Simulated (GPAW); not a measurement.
The system is Sn.

```
Sn
1.0
    -1.89465    1.89465    1.89465
     1.89465   -1.89465    1.89465
     1.89465    1.89465   -1.89465
Sn
1
Direct
  0.00000 0.00000 0.00000
```

This isn't the form of Sn at room conditions, which is tetragonal (white tin).

```yaml
Program: GPAW 26.7.0
Task: relaxation of cell and atoms
Functional: LDA
Potentials_or_basis: the program's PAW data sets (release 1.2.1) made for this functional
Cutoff: 600 eV
Basis: pw
k_mesh: 7 × 7 × 7
Occupations: fermi-dirac, width 0.05 eV
Spin: no spin polarisation
```

At the start: pressure -3.4 GPa; volume 27.20 Å³/atom.

Question: How do energy, volume and symmetry change on relaxing?

Answer: Over 4 steps the energy falls by 18.3 meV/atom and the volume is 25.56 Å³/atom (-6.0 %); space group Im-3m (No. 229, to 0.05 Å).

The path:
| step | energy change (eV) | largest force (eV/Å) | pressure (GPa) | volume (Å³) |
| --- | --- | --- | --- | --- |
| 1 | 0.0000 | 0.0000 | -3.35 | 27.20 |
| 2 | -0.0113 | 0.0000 | -2.17 | 26.55 |
| 3 | -0.0182 | 0.0000 | 0.24 | 25.46 |
| 4 | -0.0183 | 0.0000 | -0.01 | 25.56 |

Final structure:
```
Sn
1.0
    -1.85567    1.85567    1.85567
     1.85567   -1.85567    1.85567
     1.85567    1.85567   -1.85567
Sn
1
Direct
  0.00000 0.00000 0.00000
```

Caveat: the real-space grid changes only in steps as the cell moves.

Run time: the LDA cell relaxation behind this took 13 s of wall time on one thread of Arm Neoverse V2. The host was shared with other jobs, which can slow a run.
